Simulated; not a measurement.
CdS

Method: r²SCAN, scalar-relativistic; no spin polarisation; PAW, 500 eV, Γ-centred 6×6×4 mesh, 0.05 eV Gaussian smearing; PAW files: the program's generated set soft_2.

```xyz
4
Lattice="4.1649 0.0000 0.0000 -2.0825 3.6069 0.0000 0.0000 0.0000 6.7633" Properties=species:S:1:pos:R:3 pbc="T T T"
Cd    0.0000    2.4046    0.0263
Cd    2.0825    1.2023    3.4079
S     0.0000    2.4046    2.5775
S     2.0825    1.2023    5.9592
```

The chain of runs began from a cell as deposited in COD, expanded in volume.

The run above is the reference. The same cell was run again with other input settings; several of them aren't fit for production, so the rows show the settings' effect and aren't properties of the material.

```tsv
keys changed	outcome	ΔE (meV/atom)	P (GPa)	gap on the mesh (eV)	cell moment (μB)	largest force component (eV/Å)	SCF iterations	rough core-seconds	new warnings
none (reference)	converged	0.0	0.0	1.63	–	0.005	–	–	–
kpoints.mp_grid.grid: [6, 6, 4] → [4, 4, 3]	converged	6.6	0.1	1.63	–	0.015	6	5	–
hamiltonian.dispersion: "d4"; accuracy: "medium"	converged	–	-0.7	1.63	–	0.005	7	8	–
kpoints.mp_grid.grid: [6, 6, 4] → [2, 2, 1]; scf.convergence.dr2_threshold: 1e-05; hamiltonian.xc: "r2scan" → "rpbe"	converged	–	4.3	1.30	–	0.138	6	0.9	force scf threshold loose; stress scf threshold loose
scf.eigensolver.kind: "davidson"; basis.precision: "f64"	converged	0.0	0.0	1.63	–	0.005	7	10	–
basis.xc_grid: 4	converged	0.0	0.0	1.63	–	0.005	7	8	–
```

These changes also left energy (to 0.1 meV/atom), pressure, gap, moment and forces as in the reference: scf.convergence.dr2_threshold: 1e-08; accuracy: "low" | scf.mixing.preconditioner: "none"; scf.mixing.algorithm: "anderson"; scf.mixing.beta: 0.2; accuracy: "medium".

ΔE is the energy with the smearing extrapolated to zero. It is left out where the change alters the Hamiltonian or the spin treatment. The varied runs start from atomic densities (corrected by the program's trained start where that serves), with the default search for lower states unless a row changes it.

**Question.** What happens with these changes: kpoints.mp_grid.grid: [6, 6, 4] → [8, 8, 5]?

**Answer.** outcome converged, ΔE (meV/atom) -0.4, P (GPa) 0.0, gap on the mesh (eV) 1.63, largest force component (eV/Å) 0.004, SCF iterations 7, rough core-seconds 14.

**Question.** What happens with these changes: scf.mixing.preconditioner: "ldos"; scf.occupations.width: 0.05 → null; scf.occupations.method: "gaussian" → "tetrahedron"; hamiltonian.xc: "r2scan" → "pbe"?

**Answer.** outcome refused, SCF iterations 0, rough core-seconds 0.1. Message: inconsistent input (scf.mixing.preconditioner, scf.occupations.method): ldos needs the smeared local DOS at the Fermi level to build its model. With no smearing kernel (method: fixed, a smearing width below the step floor, tetrahedron integration, or explicit occupations) the LDOS field is never tabulated.

The pair part of a dispersion correction pulls inward (a three-body part mostly pushes out), and in metals and ionic crystals with large ions it often overbinds.

Of the reference: Kohn–Sham gaps of semilocal functionals lie under measured ones, often by a third or more.

Hardware for the timed runs behind this: 4 threads of Intel Xeon Platinum 8488C (Sapphire Rapids). The hosts were shared, and the program was a development build.
